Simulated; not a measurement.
# Stability checks on a candidate for GeSe

It was relaxed at this level from a Materials Project cell.

The calculation used DFT PBE, scalar-relativistic, plane waves, PAW. The final run on the 2-atom cell used 420 eV, a Γ-centred 12×12×12 mesh, 0.01 eV smearing and no spin polarisation.

```cif
data_structure
_symmetry_space_group_name_H-M 'Fm-3m'
_symmetry_Int_Tables_number 225
_cell_length_a 5.6638
_cell_length_b 5.6638
_cell_length_c 5.6638
_cell_angle_alpha 90.000
_cell_angle_beta 90.000
_cell_angle_gamma 90.000
_cell_volume 181.68
loop_
_atom_site_label
_atom_site_type_symbol
_atom_site_symmetry_multiplicity
_atom_site_Wyckoff_symbol
_atom_site_fract_x
_atom_site_fract_y
_atom_site_fract_z
_atom_site_occupancy
Ge1 Ge 4 a 0.00000 0.00000 0.00000 1
Se1 Se 4 b 0.50000 0.00000 0.00000 1
```

Formation energies are uncorrected and refer to the elements' standard structures at the same level.

Task: These tests were run: energy against the elements; phonons at Γ. What do they show?

Result:

```json
{"test": "energy against the elements", "result": "−0.215 eV/atom"}
{"test": "phonons at Γ", "result": "imaginary modes down to 107i cm⁻¹"}
```

It fails one test: phonons at Γ. So it isn't even a local minimum.

The reference form of Se is held partly by dispersion forces, which this level lacks. The run for the phonons used a 12×12×12 k mesh. Another cell of GeSe relaxed alike, in Pnma (a cell as deposited in COD), lies 13 meV/atom lower, so this cell isn't the stable form at this level.

Wall times, where recorded: PBE single point (2 atoms), 1.8 s; PBE phonon run, 34 s; PBE cell relaxation (2 runs, 2 to 8 atoms), 22 s to 2.5 min each. They ran on one thread of Intel Xeon at 2.7 GHz. Launch command: `dft run input.yaml --threads 1 --pin off --max-ram 2560MiB --backend cpu --events-out ev --progress --plain --runs-dir out`. This isn't a like-for-like benchmark. The hosts were shared with other jobs. The program was a development build.
